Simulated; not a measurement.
Run this with the program, Python API and show what comes out.

Script `robust.py`:
```python
"""Stop the SCF of AgAu from a callback once the residual is small."""

import dft as az

structure = (
    az.Lattice.of((1.457588, 0.841539, 4.730641), (-1.457588, 0.841539, 4.730641), (0.0, -1.683077, 4.730641))
    .atom("Ag", (0.0, 0.0, 0.0))
    .atom("Au", (0.5, 0.5, 0.5))
)

calc = structure.calculation().functional("PBE").basis(420).kpoints(10, 10, 10).occupations("fermi_dirac")

token = az.CancelToken()


def watch(event):
    if event["event"] == "scf_iter":
        row = event["data"]
        print(f"iteration {row['iter']:2d}  Harris-Foulkes {row['harris_foulkes_ev']:.5f} eV  residual {row['dr2_ev']:.2e} eV")
        if row["dr2_ev"] < 1e-4:
            token.cancel()


try:
    calc.session().plan().execute(on_event=watch, cancel=token)
    print("finished before the stop was seen")
except az.CancelledError:
    print("stopped by the token")
```

Running `python robust.py` prints:
```text
iteration  1  Harris-Foulkes -20739.95136 eV  residual 1.41e-03 eV
iteration  2  Harris-Foulkes -20739.95209 eV  residual 1.99e-04 eV
iteration  3  Harris-Foulkes -20739.95217 eV  residual 2.87e-05 eV
stopped by the token
```

Notes:
- Absolute energies stand on the zero of these potentials, so only differences at equal settings mean something. A total without «per atom» is that of the cell as typed.
- Spin-orbit coupling, which matters for elements this heavy, is left out.
- This cell is a computed structure, which may not be the phase found in nature.
- Hardware and time: 0.9 s on 1 thread of AMD EPYC 9R45 96-Core Processor (Zen 5), on a shared host, peak memory 0.41 GiB.

(Lines on the test bed's own set-up are left out of the output.)
